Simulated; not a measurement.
Runs of the program on Sc3InN. Symmetry: Pm-3m, No. 221, cubic system. Conventional cell: a = 4.448 Å, b = 4.448 Å, c = 4.448 Å, α = 90.00°, β = 90.00°, γ = 90.00°. In (site symmetry m-3m) has 12 Sc at 3.15 Å as nearest neighbours. Sc (site symmetry 4/mmm) is surrounded by 2 N at 2.22 Å. Around N (site symmetry m-3m) lie 6 Sc at 2.22 Å.

```tsv
level	gap on the mesh (eV)	pressure (GPa)	relaxed volume (Å³/atom)
LDA	none	0.0	16.68
RPBE	none	0.0	18.36
PBEsol	none	0.0	17.23
PBE	none	0.0	(a)
```

Alike in all rows: task relaxation of cell and atoms; potentials or basis built-in PAW; no spin polarisation; cell relaxed; k mesh 5 × 5 × 5; cutoff (eV) 420; smearing fermi-dirac 0.05 eV.

Problem. Fill in the values left out.

Solution. (a) 17.87.

Caveats: the plane-wave basis is chosen anew once the cell has moved, so the energies of steps on either side of that aren't comparable; the PAW data sets come from PBE, with cores solved anew for the run's functional, which leaves a small shift of forces and pressure (some runs).

A k mesh can miss the band edges, and the runs leave out spin-orbit coupling on In.

A gap of «none» marks a metal or a gap under the smearing width.

Wall-clock times with 5 atoms in the input: PBE cell relaxation, 4.6 s; RPBE cell relaxation, 5.8 s; PBEsol cell relaxation, 7.4 s; LDA cell relaxation, 7.6 s. They ran on 2 threads of Arm Neoverse V1. The times give a sense of scale, and aren't a controlled comparison. The hosts were shared with other jobs. The program was a development build.
